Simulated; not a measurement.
BHO2: B-11 NMR of the central transition

Cell: a computed structure from the Materials Project (it need not be an observed phase).

Space group P2_1/c (No. 14); a = 6.7019, b = 8.8981, c = 7.0018 Å, β = 93.76°.

```csv
site,Wyckoff,site symmetry,x,y,z
B1,4e,1,0.5266,0.2137,0.2415
B5,4e,1,0.8356,0.1631,0.1009
B9,4e,1,0.6699,0.9582,0.2680
H13,4e,1,0.8707,0.8617,0.4882
H17,4e,1,0.0723,0.1301,0.9545
H21,4e,1,0.6797,0.9516,0.5752
O25,4e,1,0.3840,0.3095,0.2929
O29,4e,1,0.5061,0.0636,0.2848
O33,4e,1,0.6912,0.2631,0.1499
O37,4e,1,0.8198,0.0141,0.1443
O41,4e,1,0.9921,0.2141,0.0031
O45,4e,1,0.7761,0.9490,0.4715
```

One atom of each set is listed.

Level of theory: DFT, PBE, plane waves and PAW, scalar-relativistic, 420 eV cutoff, Γ-centred 4×3×3 k-points, Fermi–Dirac smearing 0.02 eV.

B-11 has I = 3/2 and Q = 40.59 mb (Pyykkö 2018); at 28.2 T its Larmor frequency is ν₀ = 385.3 MHz. Only the quadrupole interaction is simulated: positions count from each site's isotropic chemical shift, and J coupling is left out, as are shift anisotropy and dipolar coupling, which fast spinning averages.

**Question.** Simulate the second-order pattern (fast magic-angle spinning, Gaussian broadening 0.03 kHz) of site B5 (3 O at 1.37 Å).

**Answer.** The calculation gives C_Q = 2.36 MHz and η = 0.15, so ν_Q = 1.18 MHz and the centre of gravity lies at -0.949 ppm (-0.366 kHz).

```csv
offset (kHz),height
-0.9503,0
-0.9210,2
-0.8917,6
-0.8624,7
-0.8331,7
-0.8039,7
-0.7746,8
-0.7453,8
-0.7160,8
-0.6867,8
-0.6574,9
-0.6282,13
-0.5989,41
-0.5696,65
-0.5403,90
-0.5110,74
-0.4818,60
-0.4525,55
-0.4232,52
-0.3939,51
-0.3646,50
-0.3354,51
-0.3061,53
-0.2768,56
-0.2475,61
-0.2182,71
-0.1890,96
-0.1597,100
-0.1304,75
-0.1011,47
-0.0718,6
-0.0426,0
```

At B5 V_zz stands upright on the plane through its three neighbours (within 2°).

At this cell the principal stresses reach 5 GPa in size with PBE, which can matter for small gradients. The largest force is 0.4 eV/Å, so the atoms aren't at the calculated equilibrium and relaxing them would move these values.

Hardware: 1 thread of Arm Neoverse V2 (aarch64; 8 cores open to the job, memory cap 2.5 GiB, no GPU), a shared host with a load of 0.8 a core. Wall time 1.7 min, CPU time 1.7 min, peak memory 1 GiB.
